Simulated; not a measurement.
# Epitaxial strain in SnSb: moduli and critical thickness

Theory: DFT PBEsol, scalar-relativistic, plane waves, PAW. (420 eV cutoff, 10×10×8 k-mesh, Gaussian smearing of 0.10 eV, no spin polarisation)

Starting point, cell and atoms relaxed:

```yaml
crystal:
  lattice:
    - [3.04360, 3.04360, 0.00000]
    - [-3.04360, 3.04360, 0.00000]
    - [0.00000, 0.00000, 6.08720]
  atoms:
    - { symbol: Sn, position: [0.00000, 0.00000, 0.00000] }
    - { symbol: Sn, position: [0.50000, 0.50000, 0.50000] }
    - { symbol: Sb, position: [0.50000, 0.50000, 0.00000] }
    - { symbol: Sb, position: [0.00000, 0.00000, 0.50000] }
```

The a-b plane is strained alike in both directions, as on a substrate, while c and the atoms relax within the symmetry that the strain leaves. Stress is positive in compression; energies are free energies at the smearing used, per atom. In a metal the modulus and the response of c depend on the k mesh and the smearing, and in simple metals such as Al they can be off by tens of per cent.

| strain (%) | c (Å) | σ in plane (GPa) | ΔE (meV/atom) |
| --- | --- | --- | --- |
| -4.0 | 6.1674 | 7.84 | 51.15 |
| -2.0 | 6.1166 | 3.62 | 12.66 |
| +0.0 | 6.0872 | 0.06 | 0.00 |
| +2.0 | 6.0694 | -2.84 | 10.45 |
| +4.0 | 6.0422 | -4.91 | 38.76 |

Q: Get the biaxial modulus twice, from the stresses and from the energies of the innermost pair.

A: From stress: M = −Δσ/Δε = (3.62 − (-2.84)) / 0.040 = 162 GPa. Two in-plane directions each store σε/2, so the energy density is Mε²: M = (mean ΔE)/(V ε²) = 11.56 meV / (28.194 Å³ × 0.020²) × 0.16022 GPa Å³/meV = 164 GPa. The two agree.

Q: How well does Mε², with M from the stresses, predict the outermost points?

A: 45.5 meV predicted against 51.1 computed at -4.0 %; 45.5 meV predicted against 38.8 computed at +4.0 %. Compression costs more than stretching, the usual sign of bonds that stiffen as they shorten.

Q: How does c respond, and up to what thickness can a film with 1 % or 2 % misfit stay coherent on a thick substrate?

A: c answers with ε_c = −0.19 ε. In an isotropic solid that ratio is 2ν/(1 − ν), so ν = r/(2 + r) = 0.09. A film of thickness h stores Mε²h per area, 16.2 mJ/m² per nm at 1 %. The Matthews–Blakeslee balance for pure edge misfit dislocations, h = b/(8πf(1 + ν)) × (ln(h/b) + 1), with b taken as the in-plane vector a = 4.30 Å, solved by iteration, gives 5.6 nm at f = 1 % and 2.0 nm at 2 %. This is an isotropic estimate in which the moduli cancel; the real Burgers vector, glide system, anisotropy and slow kinetics can shift it by a factor of a few, mostly upward.

Wall-clock times with 4 atoms in the input, where recorded: PBEsol single point, 28 s; PBEsol cell relaxation (4 runs), 95 s to 1.9 min each. They ran on one thread (processor not recorded). The times give a sense of scale, and aren't a controlled comparison. The program was a development build.
